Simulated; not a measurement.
Input and command of a calculation (plane waves; scalar-relativistic PAW potentials unless the input names others):

```yaml
crystal:
  lattice:
    - [4.098, 0.0, 0.0]
    - [0.0, 4.098, 0.0]
    - [0.0, 0.0, 4.098]
  atoms:
    - { symbol: Rb, position: [0.4947167801, 0.4947167801, 0.4947167801], spin: 2.0 }
    - { symbol: Au, position: [0.0, 0.0, 0.0], spin: 3.0 }
basis:
  ecutwfc: "550 eV"
  xc_grid: 1
kpoints:
  mp_grid: { grid: [8, 8, 8] }
hamiltonian:
  xc: lda
scf:
  occupations: { method: gaussian, width: 0.03 }
output:
  forces: true
  eigenvalues: true
  stress: true
magnetization:
  spin_polarized: true
```

```bash
dft run input.yaml --threads 1 --pin off --max-ram 1228MiB --backend cpu --events-out ev --progress --plain --runs-dir out
```

Abridged log:
```
Pseudopotentials: kind: paw
Pseudopotential: Rb, paw, valence charge 9, recommended cutoff 420 eV (normal)
Pseudopotential: Au, paw, valence charge 19, recommended cutoff 420 eV (normal)
Functional definition: SPW92
Crystal: 2 atoms, lattice volume = 68.820 Å³
Basis set: ecut = 550 eV, 2007 PW (Γ)
Bands: 21, of which v1, the nominal top of the filled ones, is band 14 counted from 1 (13 counted from 0)
Symmetry: 6 space group operations
Space group: R3m (ITA 160), of the structure as read, at distance tolerance 4.1e-5 Å
Magnetic group: BNS 160.65 (UNI 1295), of the structure as read, at distance tolerance 4.1e-5 Å
k-points: 65 of 512 (time reversal used)
Initial density: superposition of atomic densities (chi_scale 0.1, normalization cell, long waves kept (reshape's long-wave potential 0.00 eV rms))
Starting moments: Σ|m| = 5 μB on 2 of 2 sites
Initial wavefunctions: pseudopotential atomic-orbital guess
Functional: x = slater, c = lda
SCF iter   1: F=—  HF=-16038.213897 eV  |F-HF|=—  |Δ(HF+E_count)|=         —  Δρ=1.40e-1 (↑1.40e-1 ↓6.50e-2) dr2=2.51e1  dr2_m=4.41e0  M=0.645 μB ∫|m|=0.810 μB  β_m=0.30  ethr=3.10e-3  ⟨swp⟩=6.3  Hψ=14718  notcnv=0
spin=Collinear: Resta preconditioning applied to the charge; magnetization (m = ρ↑ − ρ↓) channel mixes plain (no charge-response kernel on spin).
SCF iter   2: F=—  HF=-16035.154090 eV  |F-HF|=—  |Δ(HF+E_count)|=    3.06e0  Δρ=7.26e-2 (↑7.26e-2 ↓7.19e-2) dr2=7.94e-1  dr2_m=3.17e0  M=0.011 μB ∫|m|=0.281 μB  β_m=0.30  ethr=3.10e-3  ⟨swp⟩=3.0  Hψ=7211  notcnv=0  defer=271
spin=Collinear: Kerker preconditioning applied to the charge; magnetization (m = ρ↑ − ρ↓) channel mixes plain (no charge-response kernel on spin).
SCF iter   3: F=—  HF=-16035.478645 eV  |F-HF|=—  |Δ(HF+E_count)|=   3.25e-1  Δρ=5.41e-2 (↑4.90e-2 ↓5.41e-2) dr2=3.03e-1  dr2_m=1.63e0  M=0.004 μB ∫|m|=0.200 μB  β_m=0.30  ethr=2.84e-3  ⟨swp⟩=1.6  Hψ=3822  notcnv=0  defer=286
SCF iter   4: F=—  HF=-16035.623038 eV  |F-HF|=—  |Δ(HF+E_count)|=   1.44e-1  Δρ=3.92e-2 (↑3.43e-2 ↓3.92e-2) dr2=6.38e-2  dr2_m=8.39e-1  M=0.004 μB ∫|m|=0.137 μB  β_m=0.30  ethr=1.08e-3  ⟨swp⟩=3.0  Hψ=5535  notcnv=0  defer=278
SCF iter   5: F=—  HF=-16035.731439 eV  |F-HF|=—  |Δ(HF+E_count)|=   1.08e-1  Δρ=2.63e-2 (↑2.63e-2 ↓2.59e-2) dr2=1.14e-2  dr2_m=4.27e-1  M=0.004 μB ∫|m|=0.104 μB  β_m=0.30  ethr=2.28e-4  ⟨swp⟩=2.3  Hψ=4812  notcnv=0  defer=282
SCF iter   6: F=—  HF=-16035.793303 eV  |F-HF|=—  |Δ(HF+E_count)|=   6.19e-2  Δρ=2.01e-2 (↑2.01e-2 ↓1.72e-2) dr2=1.54e-2  dr2_m=2.18e-1  M=0.003 μB ∫|m|=0.078 μB  β_m=0.30  ethr=4.07e-5  ⟨swp⟩=2.0  Hψ=3879  notcnv=0  defer=282
Mixer restart at iter 6: flushing history
spin-set hold released at iteration 6 (site moments contracting): the magnetisation degrees of freedom join the quasi-Newton model from the next iteration; the mixer history was flushed
SCF iter   7: F=—  HF=-16035.821539 eV  |F-HF|=—  |Δ(HF+E_count)|=   2.82e-2  Δρ=1.41e-2 (↑1.41e-2 ↓1.27e-2) dr2=5.52e-3  dr2_m=1.12e-1  M=0.001 μB ∫|m|=0.058 μB  β_m=0.65  ethr=4.07e-5  ⟨swp⟩=1.5  Hψ=2954  notcnv=0  defer=282
SCF iter   8: F=—  HF=-16035.851923 eV  |F-HF|=—  |Δ(HF+E_count)|=   3.04e-2  Δρ=4.50e-4 (↑4.50e-4 ↓3.10e-4) dr2=3.95e-4  dr2_m=5.79e-5  M= 0.000 μB ∫|m|=0.004 μB  β_m=0.65  ethr=1.97e-5  ⟨swp⟩=2.3  Hψ=4152  notcnv=0  defer=282
SCF iter   9: F=—  HF=-16035.851903 eV  |F-HF|=—  |Δ(HF+E_count)|=   2.03e-5  Δρ=1.83e-4 (↑1.68e-4 ↓1.83e-4) dr2=1.57e-4  dr2_m=4.68e-6  M= 0.000 μB ∫|m|=0.002 μB  β_m=0.82  ethr=1.41e-6  ⟨swp⟩=1.5  Hψ=3104  notcnv=0  defer=279
SCF iter  10: F=—  HF=-16035.851867 eV  |F-HF|=—  |Δ(HF+E_count)|=   3.57e-5  Δρ=6.05e-5 (↑4.31e-5 ↓6.05e-5) dr2=1.15e-5  dr2_m=5.29e-7  M=0.000 μB ∫|m|=0.001 μB  β_m=0.91  ethr=5.62e-7  ⟨swp⟩=2.2  Hψ=3347  notcnv=0  defer=279
SCF iter  11: F=—  HF=-16035.851860 eV  |F-HF|=—  |Δ(HF+E_count)|=   7.68e-6  Δρ=2.00e-5 (↑2.00e-5 ↓1.56e-5) dr2=3.09e-7  dr2_m=1.64e-7  M=0.000 μB ∫|m|=0.000 μB  β_m=0.96  ethr=4.11e-8  ⟨swp⟩=2.4  Hψ=3329  notcnv=0  defer=279
SCF iter  12: F=—  HF=-16035.851860 eV  |F-HF|=—  |Δ(HF+E_count)|=   1.83e-7  Δρ=2.05e-6 (↑2.05e-6 ↓1.74e-6) dr2=1.10e-8  dr2_m=1.23e-10  M= 0.000 μB ∫|m|=0.000 μB  β_m=0.98  ethr=3.57e-10  ⟨swp⟩=12.9  Hψ=15096  notcnv=0
SCF iter  13: F=-16035.851860 eV  HF=-16035.851860 eV  |F-HF|=3.24e-10  |Δ(HF+E_count)|=   5.49e-9  Δρ=7.11e-7 (↑7.11e-7 ↓6.80e-7) dr2=1.40e-9  dr2_m=2.34e-12  M=0.000 μB ∫|m|=0.000 μB  ethr=3.91e-11  ⟨swp⟩=3.0  Hψ=6890  notcnv=0
SCF 1 converged in 13 iterations: F = -16035.851860 eV  dr2 = 1.40e-9
WARN: the starting moments were not kept: the SCF closed with an absolute magnetisation of 1.6e-7 μB, where they sum to 5 μB in size (2 sites). That is at most 0.1 of that sum. Measured as dr2_m measures the in/out step, that magnetisation stands 2.7e-15 eV from none, at or under the dr2_threshold of 1.0e-7 eV: it is no larger than a step whose dr2_m would equal this threshold. The system may hold no moment; this SCF shows only that its start led to no more than that. To try another start: raise the starting moments (crystal.atoms[].spin, magnetization.per_species, magnetization.initial_magnet ...
SCF converged after 13 iterations
Magnetization: 0.0000 μB (14.0000 up, 14.0000 down)
Absolute magnetization: 0.0000 μB (∫|ρ↑−ρ↓|, with the PAW one-centre terms)
Spin contamination: 0.0000 ħ² per cell (⟨S²⟩ above its minimum at these occupations)
Per-site moments (μB) at R_I (Å): [(4.83895790e-9, 1.44848224), (-5.91393284e-8, 1.44848224)]
Free energy (F): -16035.851860 eV
Harris-Foulkes:  -16035.851860 eV  (|F-HF|=3.24e-10)
Internal energy: -16035.851859 eV  (E = F + TS)
E sigma→0 (E₀):  -16035.851860 eV
Entropy (-TS):    0.000000 eV ( 0.000 meV/atom)
Fermi energy:    6.937055 eV
--- Forces (eV/Å), atoms counted from 1 ---
  atom   1  Rb     0.01646075     0.01646075     0.01646075
  atom   2  Au    -0.01646013    -0.01646013    -0.01646013
--- Stress (GPa, compression-positive) ---
       -2.269703       0.003996       0.003996
        0.003996      -2.269703       0.003996
        0.003996       0.003996      -2.269703
  P = ⅓ Tr σ = -2.2697 GPa (-22.697 kbar)
```

Apart from outputs and empty bands, the input differs from a reference run on usual settings in basis.xc_grid: not typed → 1; basis.ecutwfc: 420 → "550 eV"; magnetization: not typed → {"spin_polarized": true} (ferro starting moments). The reference, at the same geometry (not necessarily relaxed), gave pressure -2.27 GPa, largest force 0.028 eV/Å, gap on the mesh 0.14 eV. This run converged in 13 SCF iterations (reference: 6) with an energy at zero smearing 0.49 meV/atom below the reference's, pressure -2.27 GPa, largest force 0.029 eV/Å, gap on the mesh 0.14 eV.

Time and hardware: 3 timed runs behind this (inputs of 2 atoms) took 2.4 to 11 s of wall time each, on one thread of Arm Neoverse V1 (where recorded). Some hosts were shared with other jobs. The program was a development build.
